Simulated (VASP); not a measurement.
# HfPd (Pm-3m) in VASP: a series of runs, part 2 of 2

VASP 6.6.1.

### Step 3. Relaxation of cell and atoms, LDA

INCAR

```
ALGO = Normal ; EDIFF = 1E-6
EDIFFG = -0.005 ; ENCUT = 600
GGA = CA ; IBRION = 2
ISIF = 3 ; ISMEAR = 0
LASPH = True ; LCHARG = False
LREAL = False ; LWAVE = False
NELM = 100 ; NSW = 70
PREC = Accurate ; SIGMA = 0.1
```

KPOINTS

```
k-points
0
Gamma
  12 12 12
```

POSCAR

```
HfPd
1.0
    3.3310190969      0.0000000000      0.0000000000
    0.0000000000      3.3310190969      0.0000000000
    0.0000000000      0.0000000000      3.3310190969
Hf Pd
1 1
Direct
    0.0000000000      0.0000000000      0.0000000000
    0.5000000000      0.5000000000      0.5000000000
```

Potentials or basis: VASP PAW LDA potentials, release 64 (Hf_pv, Pd).

Command:

```sh
$ cat potpaw_LDA.64/Hf_pv/POTCAR potpaw_LDA.64/Pd/POTCAR > POTCAR
$ mpirun -np 1 vasp_std > vasp.out
```

OUTCAR:

```text
EDIFF = 1E-6
   EDIFFG = -0.005
   ENCUT = 600
   GGA = CA
   IBRION = 2
   ISIF = 3
   ISMEAR = 0
   LASPH = True
   LREAL = False
   NELM = 100
   NSW = 70
   PREC = Accurate

 ion  position               nearest neighbor table
   1  0.000  0.000  0.000-   2 2.88   2 2.88   2 2.88   2 2.88   2 2.88   2 2.88   2 2.88   2 2.88

   2  0.500  0.500  0.500-   1 2.88   1 2.88   1 2.88   1 2.88   1 2.88   1 2.88   1 2.88   1 2.88

  LATTYP: Found a simple cubic cell.
 ALAT       =     3.3310190969

  Lattice vectors:

 A1 = (   3.3310190969,   0.0000000000,   0.0000000000)
 A2 = (   0.0000000000,   3.3310190969,   0.0000000000)
 A3 = (   0.0000000000,   0.0000000000,   3.3310190969)

Analysis of symmetry for initial positions (statically):
=====================================================================
 Subroutine PRICEL returns:
 Original cell was already a primitive cell.

 Routine SETGRP: Setting up the symmetry group for a
 simple cubic supercell.

 Subroutine GETGRP returns: Found 48 space group operations
 (whereof 48 operations were pure point group operations)
 out of a pool of 48 trial point group operations.

The static configuration has the point symmetry O_h .

Analysis of symmetry for dynamics (positions and initial velocities):
=====================================================================
 Subroutine PRICEL returns:
 Original cell was already a primitive cell.

 Routine SETGRP: Setting up the symmetry group for a
 simple cubic supercell.

 Subroutine GETGRP returns: Found 48 space group operations
 (whereof 48 operations were pure point group operations)
 out of a pool of 48 trial point group operations.

The dynamic configuration has the point symmetry O_h .

 Subroutine INISYM returns: Found 48 space group operations
 (whereof 48 operations are pure point group operations),
 and found     1 'primitive' translations

----------------------------------------------------------------------------------------

                                     Primitive cell

  volume of cell :      36.9599

[... 135 lines left out ...]
  ext. energy  EPLUGINS =         0.00000000
  ---------------------------------------------------
  free energy    TOTEN  =       -18.36571562 eV

  energy without entropy =      -18.35224334  energy(sigma->0) =      -18.35897948

------------------------ aborting loop because EDIFF is reached ----------------------------------------

  FORCE on cell =-STRESS in cart. coord.  units (eV):
  Direction    XX          YY          ZZ          XY          YZ          ZX
  --------------------------------------------------------------------------------------
  -------------------------------------------------------------------------------------
  Total       -2.5534302     -2.5534302     -2.5534302      0.0000000      0.0000000     -0.0000000
  in kB     -110.6886804   -110.6886804   -110.6886804      0.0000000      0.0000000     -0.0000000
  external PRESSURE =    -110.6886804 kB  Pullay stress =       0.0000000 kB
[... 203 lines left out ...]
--------------------------------------- Ionic step        7  -------------------------------------------

 number of electron      20.0000007 magnetization

 Free energy of the ion-electron system (eV)
  ---------------------------------------------------
  ext. energy  EPLUGINS =         0.00000000
  ---------------------------------------------------
  free energy    TOTEN  =       -18.46150684 eV

  energy without entropy =      -18.44926307  energy(sigma->0) =      -18.45538496

 E-fermi :   8.1758     XC(G=0): -12.7084

 val. band max:        8.1754491362   @ k =   0.3333   0.3333   0.1667
 cond. band min:       8.1877095570   @ k =   0.2500   0.0833   0.0000
 fundamental gap:      0.0122604208
 Fermi energy:         8.1758368335

 k-point     1 :       0.0000    0.0000    0.0000
  band No.  band energies     occupation
      1     -22.5827      2.00000
      2     -22.5827      2.00000
      3     -22.5827      2.00000
      4      -0.0944      2.00000
      5       2.5336      2.00000
      6       2.5336      2.00000
      7       4.7015      2.00000
      8       4.7015      2.00000
      9       4.7015      2.00000
     10       8.9354      0.00000
     11       8.9354      0.00000
     12      12.8766      0.00000
     13      12.8766      0.00000
     14      12.8766      0.00000
[... 377 lines left out ...]
      1     -22.8833      2.00000
      2     -22.8128      2.00000
      3     -22.5359      2.00000
      4       2.4435      2.00000
      5       2.8203      2.00000
      6       3.8954      2.00000
      7       4.0967      2.00000
      8       5.0037      2.00000
      9       6.1045      2.00000
     10       7.7126      2.00000
     11       9.0790      0.00000
     12       9.4161      0.00000
     13      11.3379      0.00000
     14      12.2881      0.00000

 [... further k-points ...]

------------------------ aborting loop because EDIFF is reached ----------------------------------------

  FORCE on cell =-STRESS in cart. coord.  units (eV):
  Direction    XX          YY          ZZ          XY          YZ          ZX
  --------------------------------------------------------------------------------------
  -------------------------------------------------------------------------------------
  Total       -0.0020850     -0.0020850     -0.0020850      0.0000000      0.0000000     -0.0000000
  in kB       -0.0972158     -0.0972158     -0.0972158      0.0000000      0.0000000     -0.0000000
  external PRESSURE =      -0.0972158 kB  Pullay stress =       0.0000000 kB
[... 17 lines left out ...]
  FREE ENERGIE OF THE ION-ELECTRON SYSTEM (eV)
  ---------------------------------------------------
  free  energy   TOTEN  =       -18.4615068387 eV

  energy  without entropy=      -18.4492630730  energy(sigma->0) =      -18.45538496

 reached required accuracy - stopping structural energy minimisation
```

OSZICAR:

```text
N       E                     dE             d eps       ncg     rms          rms(c)
DAV:   1     0.839291138514E+02    0.83929E+02   -0.11737E+04  2352   0.154E+03
DAV:   2    -0.169532083651E+02   -0.10088E+03   -0.97349E+02  2904   0.306E+02
DAV:   3    -0.193765179287E+02   -0.24233E+01   -0.24087E+01  2904   0.402E+01
DAV:   4    -0.193963029051E+02   -0.19785E-01   -0.19777E-01  2760   0.406E+00
[... 56 lines left out ...]
DAV:   1    -0.184619085223E+02   -0.43961E-03   -0.65361E-03  2376   0.869E-01    0.276E-01
DAV:   2    -0.184616764516E+02    0.23207E-03   -0.24377E-03  2574   0.525E-01    0.932E-02
DAV:   3    -0.184615209135E+02    0.15554E-03   -0.47480E-04  2640   0.237E-01    0.295E-02
DAV:   4    -0.184615073148E+02    0.13599E-04   -0.52171E-05  2628   0.628E-02    0.117E-02
DAV:   5    -0.184615068387E+02    0.47611E-06   -0.16262E-06  1664   0.104E-02
   7 F= -.18461507E+02 E0= -.18455385E+02  d E =-.213012E-04
```

Run time: 75 s. Hardware: 1 thread of Intel Xeon Platinum 8559C (Emerald Rapids), shared host; peak memory 0.2 GiB.

What came out:

* Free energy: -18.4615 eV
* Relaxed volume: 17.18 Å³/atom
* Relaxed cell: a = 3.251 Å, b = 3.251 Å, c = 3.251 Å, α = 90.00°, β = 90.00°, γ = 90.00°
* Space group after relaxing (to 0.05 Å): Pm-3m (No. 221)
* Energy gained by relaxing: 47.9 meV/atom
* Ionic steps: 7
* Pressure after relaxing: 0.0 GPa
* Band gap on the k mesh: none (metal or under the smearing width)

The path:
```csv
step,energy change (eV),largest force (eV/Å),pressure (GPa),volume (Å³)
1,0.0000,0.0000,-11.07,36.96
2,0.1960,0.0000,27.20,30.54
3,-0.0957,0.0000,-0.45,34.45
4,-0.0958,0.0000,-0.09,34.38
5,-0.0958,0.0000,0.18,34.32
6,-0.0958,0.0000,-0.24,34.41
7,-0.0958,0.0000,-0.01,34.36
```

Final structure:
```
Hf Pd
1.0
     3.25105    0.00000    0.00000
     0.00000    3.25105    0.00000
     0.00000    0.00000    3.25105
Hf Pd
1 1
Direct
  0.00000 0.00000 0.00000
  0.50000 0.50000 0.50000
```

Spin-orbit coupling is left out, which matters for the levels of Hf.
